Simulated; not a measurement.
## What moves the field gradients of Si₃N₄?

Cell of run 1: an entry of the Crystallography Open Database (COD), atoms as given.

Space group P31c (No. 159); a = 7.7910, c = 5.6492 Å, γ = 120.00°.

```
site  Wyckoff  site symmetry       x       y       z
 Si1       6c              1  0.0801  0.5050  0.6799
 Si7       6c              1  0.2350  0.1496  0.4584
 N13       2a            3..  0.0000  0.0000  0.5000
 N15       2b            3..  0.3333  0.6667  0.6346
 N17       6c              1  0.6550  0.6117  0.4552
 N23       6c              1  0.3166  0.3084  0.7270
```

One atom of each set is listed.

Relaxed positions (PBE, cell held):

Si1 (0.0824, 0.5120, 0.6820)
Si7 (0.2535, 0.1675, 0.4743)
N13 (0.0000, 0.0000, 0.4751)
N15 (0.3333, 0.6667, 0.6253)
N17 (0.6556, 0.6101, 0.4548)
N23 (0.3152, 0.3187, 0.7208)

All runs are DFT with the program (plane waves and PAW, scalar-relativistic unless spin–orbit coupling is named, Γ-centred meshes, Fermi–Dirac smearing where given) in this cell.

Run 1: PBE, atoms as given; 420 eV, 4×4×5 k-points, smearing 0.02 eV.
Run 2: PBE, atoms relaxed; 420 eV, 4×4×5 k-points, smearing 0.02 eV.
Run 3: r2SCAN, at the relaxed atoms; 500 eV, 4×4×5 k-points, smearing 0.02 eV.

```
run  Si1 V_zz (η)  Si7 V_zz (η)  N13 V_zz (η)  N23 V_zz (η)
  1   3.80 (0.61)  -3.62 (0.90)  -3.08 (0.00)  -4.59 (0.35)
  2             ?             ?             ?             ?
  3  -1.57 (0.96)   0.88 (0.75)  -5.71 (0.00)  -4.55 (0.12)
```

V_zz in 10²¹ V/m²; 4 of the 6 sets of like atoms are followed.

Task: Estimate the row of run 2.

Result: Si1: -1.55 (0.96); Si7: 0.87 (0.72); N13: -5.60 (0.00); N23: -4.51 (0.12). It lies nearest to run 3, from whose tensors on these sites it differs by 0.11 at most (largest principal value of the difference, on N13). Taken one at a time, the positions of the atoms (as given or relaxed) move the tensors on these sites by up to 4.12 (largest principal value of the change, on Si7), the functional (r2SCAN with its higher cutoff) by 0.11 (N13). On some sites the largest principal value moves to another axis from run to run, and the sign of V_zz can flip with it. On N23 V_xx and V_yy change places between runs (or their axes turn by over 50°), so η hides a larger change.

The database positions were far from equilibrium, so the relaxed structure may not be the compound's real one. In run 1 the atoms aren't at the calculated equilibrium (largest force 7.1 eV/Å). Run 1: The database positions are far from the calculated equilibrium, so these values describe the entry as written and may be far from the real compound's.

Timing: 3 timed runs behind this (inputs of 28 atoms) took 71 s to 4.2 min of wall time each, on one thread of Arm Neoverse V1. Launch command: `dft run input.yaml --threads 1 --pin off --max-ram 2560MiB --backend cpu --events-out ev --progress --plain --runs-dir out`. The hosts were shared with other jobs. The program was a development build.
